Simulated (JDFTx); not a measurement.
The system is Th.

```
Th
1.0
    -2.05500    2.05500    2.05500
     2.05500   -2.05500    2.05500
     2.05500    2.05500   -2.05500
Th
1
Direct
  0.00000 0.00000 0.00000
```

This isn't the form of Th at room conditions, which is fcc.

- Program: JDFTx 1.7.0 (patched build)
- Task: single point
- Functional: PBE
- Potentials or basis: unnamed-code-NC-SR-PBE
- Cutoff: 952 eV
- Density cutoff: 3810 eV
- k mesh: 9 × 9 × 9
- Occupations: fermi-dirac, width 0.05 eV
- Spin: no spin polarisation

On this cell: pressure -3.4 GPa; band gap on the k mesh none (metal or under the smearing width).

The same run follows on a disturbed copy (cell strained at random at fixed volume):

```
Th
1.0
    -2.12731    1.99223    2.09687
     2.06581   -1.98663    2.02975
     2.14493    2.00424   -2.09126
Th
1
Direct
  0.00866 0.00143 0.01194
```

Problem. What changes?

Solution. The energy (extrapolated to zero smearing) moves by -4.9 meV/atom; pressure -3.4 GPa; band gap on the k mesh none (metal or under the smearing width).

Stress tensor (GPa, compression positive):
```
-2.50 -0.17  0.64
-0.17 -4.59 -0.05
 0.64 -0.05 -3.02
```

The energy falls, though the first cell shows no forces: that form is unstable against this distortion, unless noise or another electronic state is at work.

Caveats: spin-orbit coupling is left out, which moves the levels of the heavy elements.

Timing: of two timed runs behind this (PBE single point), the shorter took 2.3 min of wall time and the longer 31 min, on one thread of Arm Neoverse V1. Launch command: `jdftx -c 1 -i Th.in -o Th.out`. The hosts were shared with other jobs, which can slow a run.
